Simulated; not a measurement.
# CuNiAu under changes of volume

One of the cells (13.801 Å³/atom); the others are scaled copies at fixed shape and fractional positions:

```xyz
3
Lattice="2.7458 0.0000 0.0000 -1.3729 2.3780 0.0000 0.0000 0.0000 6.3410" Properties=species:S:1:pos:R:3 pbc="T T T"
Au    0.0000    1.5853    6.3274
Cu    0.0000    0.0000    2.2252
Ni    1.3729    0.7927    4.1294
```

The cell comes from a database or a generator and needn't be the stable form of this composition.

- Program: an electronic-structure code
- Functional: LDA
- Potentials or basis: all-electron LAPW, scalar-relativistic
- Cutoff: 292 eV (chosen from the basis error)
- Basis error allowed: 0.002 eV/atom
- k mesh: 11 × 11 × 4
- Occupations: fermi-dirac, width 0.05 eV
- Spin: collinear spin, ferromagnetic start
- Starting moments: [0.0, 0.6, 1.0] μB

| volume (Å³/atom) | energy over the lowest point (meV/atom) | pressure (GPa) | largest force (eV/Å) |
| --- | --- | --- | --- |
| 12.973 | 0.00 | -2.6 | 0.018 |
| 13.249 | 7.94 | -6.4 | 0.019 |
| 13.525 | 22.00 | -9.7 | 0.036 |
| 13.801 | 41.36 | -12.6 | 0.052 |
| 14.077 | 65.37 | -15.1 | 0.068 |
| 14.353 | 93.42 | -17.3 | 0.084 |
| 14.629 | ? | ? | ? |

Q: What does the run at 14.629 Å³/atom give?

A: Energy over the lowest point 124.98 meV/atom; pressure -19.2 GPa; largest force 0.099 eV/Å.

Worked out: A Birch-Murnaghan fit of order 3 (a polynomial in V^(-2/3)) to the other rows has its minimum at 12.80 Å³/atom, just outside them, with B0 = V·E''(V) = 205 GPa and B' = 5.3 at fixed shape and positions, which overstates the stiffness. It gives 124.98 meV/atom at 14.629 Å³/atom, against the run's 124.98, and -dE/dV = -19.2 GPa, against -19.2.

Energies are extrapolated to zero smearing.

Caveats: the starting moments weren't kept.

Timing: 7 timed runs behind this (LDA single point; inputs of 3 atoms) needed 57 to 67 s of wall time each (median 65 s), on 4 threads of Arm Neoverse V1. Launch command: `dft run input.yaml --threads 4 --pin off --max-ram 12288MiB --backend cpu --events-out ev --progress --plain --runs-dir out`. The hosts were shared with other jobs. The program was a development build.
